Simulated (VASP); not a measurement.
Te2Pd, 3 atoms in the cell. It takes space group P-3m1 (No. 164, trigonal). Conventional cell: a = 4.036 Å, b = 4.036 Å, c = 5.126 Å, α = 90.00°, β = 90.00°, γ = 120.00°. Te (site symmetry 3m) has 3 Pd at 2.66 Å as nearest neighbours. Pd (site symmetry -3m) is surrounded by 6 Te at 2.66 Å. 

* Program: VASP 6.6.1
* Task: relaxation of cell and atoms
* Functional: PBEsol
* Dispersion: D3(BJ)
* Potentials or basis: VASP PAW PBE potentials, release 64 (Te, Pd)
* Cutoff: 520 eV
* k mesh: 9 × 9 × 6
* Occupations: gaussian, width 0.02 eV
* Spin: collinear spin, ferromagnetic start
* Starting moments: [0, 0, 1] μB
* Further INCAR settings: ALGO = Normal; EDIFF = 1e-07; IBRION = 2; EDIFFG = -0.002; NSW = 80; ISIF = 3

Potentials or basis: VASP PAW PBE potentials, release 64 (Te, Pd).

Run with:

```sh
$ cat potpaw_PBE.64/Te/POTCAR potpaw_PBE.64/Pd/POTCAR > POTCAR
$ mpirun -np 4 vasp_std > vasp.out
```

Hardware: 4 MPI ranks on Intel(R) Xeon(R) Platinum 8488C (Sapphire Rapids), on a shared host.

How long does it take, and how much memory?

Wall time 6.6 min on 4 MPI ranks on Intel(R) Xeon(R) Platinum 8488C (Sapphire Rapids), with other jobs on the host, peak memory 0.31 GiB a rank. Counts: scf iterations 142, k points 62, ion steps 19.
